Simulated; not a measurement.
Pressure against volume: LuBi

```cif
data_structure
_symmetry_space_group_name_H-M 'Fm-3m'
_symmetry_Int_Tables_number 225
_cell_length_a 6.2039
_cell_length_b 6.2039
_cell_length_c 6.2039
_cell_angle_alpha 90.000
_cell_angle_beta 90.000
_cell_angle_gamma 90.000
_cell_volume 238.78
loop_
_atom_site_label
_atom_site_type_symbol
_atom_site_symmetry_multiplicity
_atom_site_Wyckoff_symbol
_atom_site_fract_x
_atom_site_fract_y
_atom_site_fract_z
_atom_site_occupancy
Lu1 Lu 4 b 0.50000 0.00000 0.00000 1
Bi1 Bi 4 a 0.00000 0.00000 0.00000 1
```

The runs use the primitive cell with vectors (0.000, 3.102, 3.102), (3.102, 0.000, 3.102), (3.102, 3.102, 0.000) Å, to which the k mesh refers.

The structure is cubic, space group Fm-3m (No. 225). The conventional cell has a = 6.204 Å, b = 6.204 Å, c = 6.204 Å, α = 90.00°, β = 90.00°, γ = 90.00°. Lu (site symmetry m-3m) has 6 Bi at 3.10 Å as nearest neighbours. Bi (site symmetry m-3m) has 6 Lu at 3.10 Å as nearest neighbours.

The cell is the one relaxed in the Materials Project (mp-568059), not relaxed further here; entries there can be hypothetical.

No spin–orbit coupling, which matters for the heavy atoms here.

All numbers are computed: DFT, LDA, all-electron LAPW, scalar-relativistic; DFT, LDA, PAW with the program's default frozen-core files, scalar-relativistic.

For LAPW: a Γ-centred 9×9×9 k mesh, Fermi–Dirac smearing of 0.05 eV, basis error target 0.5 meV/atom, no spin polarisation. PAW takes a cutoff of 420 eV at this cell (files made with PBE, cores remade for this functional). The runs share mesh, smearing and spin set-up. Plane-wave (PAW) pressures include the program's estimate of the Pulay term.

The cell above is scaled evenly, with fractional coordinates and shape held.

```json
{"V/V(cell)": "0.9600", "V (Å³/atom)": "28.654", "P, LAPW (GPa)": "-1.83", "P, PAW (GPa)": "-1.84", "free energy over the lowest listed, PAW (meV/atom)": "0.0"}
{"V/V(cell)": "0.9800", "V (Å³/atom)": "29.251", "P, LAPW (GPa)": "-2.97", "P, PAW (GPa)": "-2.99", "free energy over the lowest listed, PAW (meV/atom)": "9.0"}
{"V/V(cell)": "1.0000", "V (Å³/atom)": "29.848", "P, LAPW (GPa)": "-4.00", "P, PAW (GPa)": "-4.01", "free energy over the lowest listed, PAW (meV/atom)": "22.1"}
{"V/V(cell)": "1.0200", "V (Å³/atom)": "30.445", "P, LAPW (GPa)": "-4.91", "P, PAW (GPa)": "-4.93", "free energy over the lowest listed, PAW (meV/atom)": "38.8"}
{"V/V(cell)": "1.0400", "V (Å³/atom)": "31.042", "P, LAPW (GPa)": "-5.73", "P, PAW (GPa)": "-5.74", "free energy over the lowest listed, PAW (meV/atom)": "58.7"}
```

Timing: 10 timed runs behind this (inputs of 2 atoms) took 5.1 to 32 s of wall time each (median 15 s), on one thread of Arm Neoverse V2. Launch command: `dft run input.yaml --threads 1 --pin off --max-ram 2048MiB --backend cpu --events-out ev --progress --plain --runs-dir out`. The hosts were shared with other jobs. The program was a development build.
